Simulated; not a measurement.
Trial structures of Be3N2

Be3N2 was placed in 3 structures, taken from a database of computed structures, borrowed from other compounds or built from prototypes, and relaxed with PBEsol and then r2SCAN+rVV10 in a plane-wave code, symmetry kept. Energies are static, from a final single point; gaps are the least over its mesh and special points. Computed values for non-magnetic cells; some structures come from databases, others from prototypes and may be hypothetical.

```tsv
start	ends in	volume (Å³/atom)	energy, r2SCAN+rVV10 (meV/atom)	gap, r2SCAN+rVV10 (eV)	shaken (PBEsol)
Fe3Sn2 type (No. 166)	R-3m	7.55	653	unsettled	not tested
V3B2 type (No. 127)	P4/mbm	6.67	1067	metal	not tested
database cell R3m (5 atoms)	R3m	6.75	0	3.38	returns (10 atoms)
```
Energies count from the lowest cell; the last column tells what a randomly displaced small cell does when relaxed without symmetry, which tests only the distortions that fit it.

Of the symmetric cells the lowest is the one started from database cell R3m (5 atoms), which ends in R3m (No. 160), 653 meV an atom below the next (Fe3Sn2 type (No. 166)). Other structures, not tried here, could lie lower.

The cells in order of energy (the first three):
- database cell R3m (5 atoms): R3m, 6.75 Å³ an atom. Be is surrounded by 3 N at 1.64 Å; Be is surrounded by 4 N at 1.65–1.84 Å; Be is surrounded by 4 N at 1.68–1.77 Å; N is surrounded by 5 Be at 1.64–1.68 Å; N is surrounded by 6 Be at 1.77–1.84 Å.
- Fe3Sn2 type (No. 166): R-3m, 7.55 Å³ an atom. Be has 3 N at 1.66–1.82 Å; N has 3 Be at 1.69 Å; N has 6 Be at 1.66–1.82 Å.
- V3B2 type (No. 127): P4/mbm, 6.67 Å³ an atom. Be is surrounded by 4 N at 1.84 Å; Be is surrounded by 2 N at 1.72 Å; N is surrounded by 4 Be at 1.72–1.84 Å.

The lowest symmetric cell:
```yaml
crystal:
  lattice:
    - [1.41621, 0.81765, 4.85641]
    - [-1.41621, 0.81765, 4.85641]
    - [0.00000, -1.63530, 4.85641]
  atoms:
    - { symbol: Be, position: [0.85915, 0.85915, 0.85915] }
    - { symbol: Be, position: [0.31761, 0.31761, 0.31761] }
    - { symbol: Be, position: [0.08884, 0.08884, 0.08884] }
    - { symbol: N, position: [0.20415, 0.20415, 0.20415] }
    - { symbol: N, position: [0.70835, 0.70835, 0.70835] }
```

Wall time of the runs with 5 to 10 atoms in the input: r2SCAN+rVV10 single point (3 runs), 7 to 17 s each; PBEsol relaxation (4 runs), 11 s to 1.7 min each; r2SCAN+rVV10 relaxation (3 runs), 23 to 43 s each. They ran on 2 to 4 threads of Arm Neoverse V1 or Arm Neoverse V2. Launch command of the longest: `dft run input.yaml --threads 2 --pin off --max-ram 2211MiB --backend cpu --events-out ev --progress --plain --runs-dir out`. This isn't a like-for-like benchmark. The hosts were shared, so the times are rough. The program was a development build.
